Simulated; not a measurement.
# ZrB: do energies and stresses tell the same story?

These are results of DFT PBE, scalar-relativistic, plane waves, PAW, not measurements.

Cutoff 420 eV; k points 14×14×14 on the computed 2-atom cell (Γ-centred); Gaussian smearing, width 0.10 eV; no spin polarisation.

Relaxed cell: Fm-3m, a = 4.904 Å, b = 4.904 Å, c = 4.904 Å, α = 90.00°, β = 90.00°, γ = 90.00°, 2 atoms in the primitive cell. Whether it is the stable form of this composition wasn't checked.

Energies at zero smearing and pressures from the stress tensor, at volumes with shape and atoms relaxed:
| V (Å³/atom) | E − E(first) (meV/atom) | P (GPa) |
| --- | --- | --- |
| 13.858 | 0.00 | 11.16 |
| 14.301 | -22.26 | 5.17 |
| 14.743 | -29.16 | 0.00 |
| 15.185 | -22.80 | -4.46 |
| 15.628 | -5.01 | -8.30 |

Question: Check P = −dE/dV between neighbouring volumes, and get the bulk modulus from the pressures alone.

Answer: With 1 eV/Å³ = 160.2 GPa:
```csv
middle V (Å³/atom),−ΔE/ΔV (GPa),mean P (GPa)
14.080,8.063,8.163
14.522,2.500,2.584
14.964,-2.303,-2.228
15.407,-6.443,-6.379
```

The two differ by 0.10 GPa at most. The mean of two end pressures misses the average over a step by about ΔV² P″/12, up to 0.07 GPa here; with that taken off 0.03 GPa remains. The stress is the derivative of the free energy, not of the energy at zero smearing, and with free energies 0.00 GPa remains. Around V = 14.743 Å³/atom, the two neighbours give B = −V ΔP/ΔV = 14.743 × 9.62 / 0.885 = 160.4 GPa, against B0 = 159.7 GPa from the Birch–Murnaghan fit of the energies.

Wall time of the runs with 2 atoms in the input, where recorded: PBE single point (5 runs), 1.5 to 14 s each on one thread of AMD EPYC 7R43 (Zen 3); PBE cell relaxation, 6 s on 2 threads of Intel Xeon Platinum 8488C (Sapphire Rapids). Launch command of the longest: `dft run input.yaml --threads 1 --pin off --max-ram 2560MiB --backend cpu --events-out ev --progress --plain --runs-dir out`. This isn't a like-for-like benchmark. The hosts were shared, and the program was a development build.
